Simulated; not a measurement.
Single run: Ba3PbO

Input:

```yaml
crystal:
  lattice:
    - [5.541568, 0.0, 0.0]
    - [0.0, 5.541568, 0.0]
    - [0.0, 0.0, 5.541568]
  atoms:
    - { symbol: Pb, position: [0.5, 0.5, 0.5] }
    - { symbol: Ba, position: [0.5, 0.0, 0.0] }
    - { symbol: Ba, position: [0.0, 0.5, 0.0] }
    - { symbol: Ba, position: [0.0, 0.0, 0.5] }
    - { symbol: O, position: [0.0, 0.0, 0.0] }
  symmetry: { tolerance: 0.0003 }
kpoints:
  mp_grid: { grid: [3, 3, 3], shift: [0, 0, 0] }
magnetization:
  spin_polarized: false
scf:
  occupations: { method: gaussian, width: 0.0411 }
hamiltonian:
  pseudopotentials: { kind: paw }
  xc: pbe
basis:
  ecutwfc: "600 eV"
output:
  forces: true
  stress: true
  eigenvalues: true
```

The command:

```bash
dft run input.yaml --threads 1 --pin off --max-ram 2560MiB --backend cpu --events-out ev --progress --plain --runs-dir out
```

Origin of the cell: a database entry, scaled a little.

Output (shortened):

```
Pseudopotentials: kind: paw
Pseudopotential: Pb, paw, valence charge 14, recommended cutoff 420 eV (normal), Pb.paw
Pseudopotential: Ba, paw, valence charge 10, recommended cutoff 420 eV (normal), Ba.paw
Pseudopotential: O, paw, valence charge 6, recommended cutoff 420 eV (normal), O.paw
Functional definition: PBE
  exchange = pbe_x(kappa = kappa, mu = beta*pi^2/3)
  correlation = pbe_c(beta = beta)
Crystal: 5 atoms, lattice volume = 170.176 Å³
Basis set: ecut = 600 eV, 5695 PW (Γ), exchange–correlation on 90×90×90 points (8 copies of the dense FFT grid, shifted against one another)
Bands: 30, of which v1, the nominal top of the filled ones, is band 25 counted from 1 (24 counted from 0)
Symmetry: 48 space group operations
Space group: Pm-3m (ITA 221), of the structure as read, at distance tolerance 1.7e-3 Å
[… 7 lines left out …]
Initial density: superposition of atomic densities (neutral atoms: chi_scale 0, normalization atom), corrected by the library's trained network
Functional: x = pbe(κ = 0.804, μ = 0.219515), c = pbe(β = 0.066725)
SCF iter   1: F=—  HF=-30326.880344 eV  Δρ=1.20e-3  dr2=3.91e-3
SCF iter   2: F=—  HF=-30326.880359 eV  Δρ=9.05e-4  dr2=1.37e-3  defer=1
SCF iter   3: F=—  HF=-30326.880319 eV  Δρ=3.96e-4  dr2=5.25e-4  defer=1
SCF iter   4: F=—  HF=-30326.880348 eV  Δρ=8.00e-5  dr2=3.30e-5  defer=1
SCF iter   5: F=—  HF=-30326.880410 eV  Δρ=4.74e-5  dr2=9.16e-6  defer=1
SCF iter   6: F=—  HF=-30326.880410 eV  Δρ=1.34e-5  dr2=9.38e-7  defer=1
SCF iter   7: F=—  HF=-30326.880410 eV  Δρ=5.89e-6  dr2=2.07e-7  defer=1
SCF iter   8: F=-30326.880410 eV  HF=-30326.880410 eV  Δρ=5.64e-7  dr2=1.11e-9
SCF 1 converged in 8 iterations: F = -30326.880410 eV  dr2 = 1.11e-9
SCF converged after 8 iterations
Free energy (F): -30326.880410 eV
Harris-Foulkes:  -30326.880410 eV  (|F-HF|=5.53e-10)
Internal energy: -30326.878061 eV  (E = F + TS)
E sigma→0 (E₀):  -30326.879236 eV
Entropy (-TS):   -0.002348 eV (-0.470 meV/atom)
Fermi energy:    9.263349 eV
--- Per-component energies (eV) ---
  E_band       = -196.583292
  E_kinetic    = 971.218091
  E_local      = -2486.071463  (includes V_loc(G=0)·N_el)
  E_nonlocal   = 568.506099
  E_hartree    = 933.981556
  E_xc         = -799.125184
  E_vxc        = -634.419454  (∫ρ·V_xc dr)
  E_paw        = -26244.508553  (= ΣΔE_a)
  E_vpaw       = -483.780687  (= ΣTr[D̂ρ^β])
  E_aug_tail   = 0.000596  (compensation charges beyond the density's cutoff)
  E_ewald      = -3270.879204
  E_smearing   = -0.002348  (= −TS)
  Σ components = -30326.880410   (vs F -30326.880410, Δ=0.00e0)
--- Forces (eV/Å), atoms counted from 1 ---
  atom   1  Pb     0.000000    -0.000000    -0.000000
  atom   2  Ba    -0.000000    -0.000000     0.000000
  atom   3  Ba     0.000000     0.000000    -0.000000
  atom   4  Ba     0.000000    -0.000000     0.000000
  atom   5  O     -0.000000    -0.000000    -0.000000
  max |Σ_I F_I| component: 0.0 eV/Å
--- Stress (GPa, compression-positive) ---
       -0.588527      -0.000000       0.000000
       -0.000000      -0.588527       0.000000
        0.000000       0.000000      -0.588527
  P = ⅓ Tr σ = -0.5885 GPa (-5.885 kbar)
```

Caveats: no spin, though holes on the anions or broken bonds may carry moments; no spin-orbit coupling, though heavy elements are present; the k mesh is coarse if the cell is a metal.

It ran for 2.8 s on 1 thread of Intel(R) Xeon(R) Platinum 8488C (Sapphire Rapids) (shared host), peak memory 0.5 GiB, from the program's own first density.
